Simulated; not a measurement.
**NdSb: single point with PBE**

NdSb:

```xyz
2
Lattice="0.0000 3.1690 3.1690 3.1690 0.0000 3.1690 3.1690 3.1690 0.0000" Properties=species:S:1:pos:R:3 pbc="T T T"
Nd    0.0000    0.0000    0.0000
Sb    3.1690    3.1690    3.1690
```

```yaml
Program: an electronic-structure code
Task: single point
Functional: PBE
Potentials_or_basis: built-in PAW
Cutoff: 600 eV
Density_cutoff: 2400 eV
k_mesh: 7 × 7 × 7
Occupations: fermi-dirac, width 0.05 eV
Spin: collinear spin, ferromagnetic start
Starting_moments: "[3.0, 0.0] μB"
```

The pressure is 2.2 GPa, the band gap on the k mesh is none (metal or under the smearing width) and the net moment is 3.08 μB per cell. The absolute moment is 3.30 μB per cell. The site moments are Nd +3.14; Sb -0.09 μB.

Levels at points of the mesh, in eV from the Fermi level:
Spin up:
| k point | band 13 | band 14 | band 15 | band 16 | band 17 | band 18 | band 19 | band 20 |
| --- | --- | --- | --- | --- | --- | --- | --- | --- |
| (0.00, 0.00, 0.00) | -0.54 | -0.36 | -0.36 | -0.36 | 0.51 | 1.50 | 1.50 | 1.50 |
Spin down:
| k point | band 11 | band 12 | band 13 | band 14 | band 15 | band 16 |
| --- | --- | --- | --- | --- | --- | --- |
| (0.00, 0.00, 0.00) | 0.33 | 0.33 | 0.33 | 1.57 | 1.84 | 1.84 |

It took 7 s on 2 threads of Intel(R) Xeon(R) CPU @ 2.60GHz (Ice Lake), on a shared host, peak memory 0.46 GiB.

Caveat: the magnetic or orbital state may not be the lowest; spin-orbit coupling is left out, which moves the levels of the heavy elements; without U or exact exchange the f levels are misplaced, which can close gaps and shift moments and volumes. The state reached can hang on the start; a lower one may exist.
